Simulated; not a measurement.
A trial structure of TiH was built thus: random cell by space group and Wyckoff sites (P-3m1, No. 164). Its size is a rough estimate.

```
Ti H
1.0
     3.26008    0.00000    0.00000
    -1.63004    2.82331    0.00000
     0.00000    0.00000    7.73107
Ti H
3 3
Direct
  0.00000 0.00000 0.00000
  0.33333 0.66667 0.70153
  0.66667 0.33333 0.29847
  0.50000 0.00000 0.00000
  0.00000 0.50000 0.00000
  0.50000 0.50000 0.00000
```

Theory: DFT PBE, scalar-relativistic, plane waves, PAW. Cutoff 420 eV, Gaussian smearing, Γ-centred meshes. Cell and atoms relax first on a coarse mesh and then on a finer one. In between, the cell is made exact in the group found at 0.06 Å. In metals the finer mesh still leaves noise of several meV/atom or more. The steps can't lower the symmetry of their start. Collinear spin is switched on along the way, since trial moments persisted in a coarse test.

A guess keeps its type if space group and coordination stay and the shape of the cell changes little (axis ratios within about 15 %, angles within 6°); the volume may change.

Question: Does this structure survive the relaxation?

Answer: It doesn't keep its type. The symmetry goes from P-3m1 (No. 164) to P6/mmm (No. 191). The volume per atom shrinks by 20.1 %, from 11.9 to 9.5 Å³. The shortest distance goes from 1.63 Å (Ti–H and H–H) to 1.98 Å (Ti–H). Counting neighbours within 15 % of an atom's shortest distance, the start has H 6, Ti 3/6 and the end H 4, Ti 6. In detail, at the end around Ti on a site of symmetry 6/mmm lie 6 H at 2.42 Å and 2 Ti at 2.80 Å; Ti on a site of symmetry -6m2 has 6 H at 1.98 Å and 5 Ti at 2.79–2.80 Å; H has 4 Ti at 1.98 Å, 2 Ti at 2.42 Å and 4 H at 2.42 Å.

```
Ti H
1.0
     4.84102    0.00000    0.00000
    -2.42051    4.19245    0.00000
     0.00000    0.00000    2.79975
Ti H
3 3
Direct
  0.00000 0.00000 0.00000
  0.33333 0.66667 0.50000
  0.66667 0.33333 0.50000
  0.50000 0.00000 0.00000
  0.00000 0.50000 0.00000
  0.50000 0.50000 0.00000
```

The last run used collinear spin, a 12×12×14 mesh (in the run's order of axes) for its 6-atom cell and Gaussian smearing of 0.10 eV. The magnetic state reached may not be the lowest. A structure relaxed within its symmetry needn't be a true minimum. Another cell of TiH relaxed alike but without spin, in P4_2/mmc (a Materials Project cell), lies 126 meV/atom lower, so this cell isn't the stable form at this level.

In counts of neighbours, a slash parts the counts of unlike sites.

Wall-clock times, where recorded: PBE single point (2 runs, 6 atoms), 1.2 to 7.5 s each; PBE cell relaxation (4 runs, 4 to 6 atoms), 26 s to 1.7 min each. They ran on one thread of Intel Xeon Platinum 8488C (Sapphire Rapids). Launch command: `dft run input.yaml --threads 1 --pin off --max-ram 2560MiB --backend cpu --events-out ev --progress --plain --runs-dir out`. The times give a sense of scale, and aren't a controlled comparison. The hosts were shared, so the times are rough. The program was a development build.
